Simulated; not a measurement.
## In2O3: from supercell energies to defect levels (O interstitial)

Level of theory: DFT PBE, scalar-relativistic, plane waves, PAW. Run with 420 eV cutoff, 2×2×2 k-mesh, shifted by half a step, Gaussian smearing of 0.01 eV, collinear spin in charge -1 alone.

Host crystal, relaxed:

```
In O
1.0
     2.78762    1.60943    4.91903
    -2.78762    1.60943    4.91903
     0.00000   -3.21886    4.91903
In O
4 6
Cartesian
  0.0000 0.0000 9.4858
  0.0000 0.0000 12.6498
  0.0000 0.0000 5.2713
  0.0000 0.0000 2.1073
  -1.9609 -0.1775 6.1488
  0.8267 1.7869 6.1488
  1.1342 -1.6094 6.1488
  1.9609 0.1775 8.6083
  -1.1342 1.6094 8.6083
  -0.8267 -1.7869 8.6083
```

The O interstitial was set at (0.083, 0.333, 0.750) of the host cell, in a supercell of 40 sites (530 Å³), relaxed at fixed cell in each charge q, from a start with the atoms near it displaced at random. In charges 0, -2, -1 some atom moved by up to 1.7 Å, so the relaxed defect can differ in kind from the start: near the site, 1 O at 1.86 Å, 1 O at 1.88 Å, 1 In at 1.94 Å, 1 O at 2.05 Å, 1 O at 2.08 Å, 1 In at 2.08 Å became 1 O at 1.52 Å (charge 0); 1 O at 1.53 Å (charge -2); 1 O at 1.53 Å (charge -1). The host's Kohn–Sham gap is 0.96 eV and its static dielectric constant 14.2 (mean). For each charge: the supercell's free energy over the neutral one with q electrons exchanged at the valence band top, F(q) − F(0) + qE_v; the image-charge term; and the term that aligns the potential far from the defect with the host's.

```csv
q,F(q) − F(0) + qE_v (eV),image charge (eV),alignment (eV)
0,0.000,0.000,0.000
-1,2.664,0.180,-0.233
-2,5.426,0.718,-0.631
```

Q: Add the terms and find the levels between neighbouring charges, ε(q/q′) = [A(q′) − A(q)]/(q − q′), with and without the two corrections.

A: A(q): 0.000 eV for 0, 2.611 eV for -1, 5.514 eV for -2.
```tsv
level	corrected (eV over E_v)	uncorrected (eV)
(0/-1)	2.61	2.66
(-1/-2)	2.90	2.76
```

As a check, a point charge in a simple cubic cell of this volume has q²αe²/(2εL) = 0.178 q² eV (e² = 14.40 eV Å, α = 2.837, L = 8.09 Å); the shape of the real cell and the anisotropy of ε can change it somewhat. The term grows as q², so it pushes donor levels down and acceptor levels up. The program doubts the alignment for q = -1, -2, so levels beside it are uncertain by about that term.

Q: Which of these charges is lowest with the Fermi level at the valence band top, at mid-gap and at the conduction band bottom?

A: The line A(q) + qE_F that lies lowest gives the charge: 0 at E_F = 0.00 eV, 0 at E_F = 0.48 eV, 0 at E_F = 0.96 eV. (0/-1) and (-1/-2) fall outside this Kohn–Sham gap, so the change of charge isn't reached within it; the real gap is usually wider and may hold a localised level, while a level that comes from a carrier in the host's bands only marks the band edge and moves with it. In charge -1 the cell has partly filled levels, from a carrier spread over the host's bands, a defect level that the small cell broadens into a band, or a degenerate defect level, so the levels beside it are doubtful. In charge -1 the extra carrier may sit in the host's bands, sampled away from their edge; a term of -1.65 eV would put the level beside it at that edge (it also undoes corrections that don't apply to a spread carrier) and isn't included above. In charge -2 the extra carrier may sit in the host's bands, sampled away from their edge; a term of -3.57 eV would put the level beside it at that edge (it also undoes corrections that don't apply to a spread carrier) and isn't included above. Charges beyond those computed could lie lower near the band edges.

Q: The neutral defect forms at 1.87 eV with atoms taken from and returned to the elements. What are the formation energies at those three Fermi levels, and what share of sites would hold the defect at 1200 K with E_F at mid-gap, if the host still stood at that temperature?

A: E_f = E_f(0) + A(q) + qE_F = 1.87, 1.87, 1.87 eV. In the dilute limit the share is exp(−E_f/k_BT) = exp(−1.869/0.1034) = 1.4×10⁻⁸, leaving out degeneracy and vibrational entropy. This is the O-rich limit; a poorer supply of O, or a competing compound of it, raises E_f. The small cell and the narrow Kohn–Sham gap leave errors of tenths of an eV or more, which change the share by orders of magnitude.

This form isn't the usual stable structure of the compound.

Cost: 6 of the runs behind this needed 4 s to 8.3 min of wall time each (median 96 s), on 1 to 4 threads of Arm Neoverse V1 (where recorded). Among them: PBE single point (40 atoms), 4 s on 4 threads; PBE relaxation (3 runs, 41 atoms), 2.6 to 8.3 min each on 4 threads. Launch command of the longest: `dft run input.yaml --threads 4 --pin off --max-ram 10240MiB --backend cpu --events-out ev --progress --plain --runs-dir out`. This isn't a like-for-like benchmark. Some machines were shared, and the program was a development build.
